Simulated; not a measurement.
## VPt₂ under pressure: fit and missing row

VPt₂, Immm, a = 2.707 Å, b = 3.784 Å, c = 8.300 Å. The structure is a COD entry; whether it is the stable form wasn't checked. The program: PBEsol, PAW, 420 eV, Γ-centred 18×18×18 mesh on 3 atoms, Gaussian smearing 0.10 eV; no spin polarisation. Cell and atoms are relaxed at each pressure, and no other structure is tried, so the rows at high pressure may lie past a change of phase.

```tsv
V (Å³/atom)	P (GPa)
?	39.97
13.326	19.97
13.712	9.99
13.931	5.01
14.074	2.00
14.174	0.00
14.279	-2.00
```

Task: Take V0 = 14.174 Å³/atom, fit the third-order Birch–Murnaghan form to the other rows, and predict the missing volume.

Result: With the Eulerian strain f = ½[(V0/V)^(2/3) − 1] and y = P/[3f(1 + 2f)^(5/2)], the form is the line y = B0 + 1.5 B0 (B0′ − 4) f. Rows (f, y): 0.02099, 286.2; 0.01117, 282.1; 0.00580, 279.7; 0.00237, 278.0; -0.00245, 275.5. Means f = 0.007576, y = 280.30; Σ(Δf)² = 0.0003236, ΣΔfΔy = 0.1468; the slope is their ratio. y = 276.9 + 453.5 f GPa, so B0 = 276.9 GPa and B0′ = 4 + 2 × (453.5)/(3 × 276.9) = 5.09. P = 39.97 GPa is met at f = 0.03777 (y = 294.03), so V = V0 (1 + 2f)^(−3/2) = 12.707 Å³/atom. The run gave 12.700 Å³/atom, so the fit is 0.007 Å³/atom too high, a small miss on the scale of the series. The form still works here, 91 % of the fitted range beyond its end.

Spin–orbit coupling is left out, which can shift energies with elements as heavy as these.

Timing: 7 of the runs behind this (inputs of 3 atoms) needed 54 s to 7.4 min of wall time each (median 71 s), on one thread of AMD EPYC 9R45 (Zen 5) or Arm Neoverse V1. For example: PBEsol cell relaxation, 7.4 min. Launch command: `dft run input.yaml --threads 1 --pin off --max-ram 2560MiB --backend cpu --events-out ev --progress --plain --runs-dir out`. The hosts were shared, so the times are rough. The program was a development build.
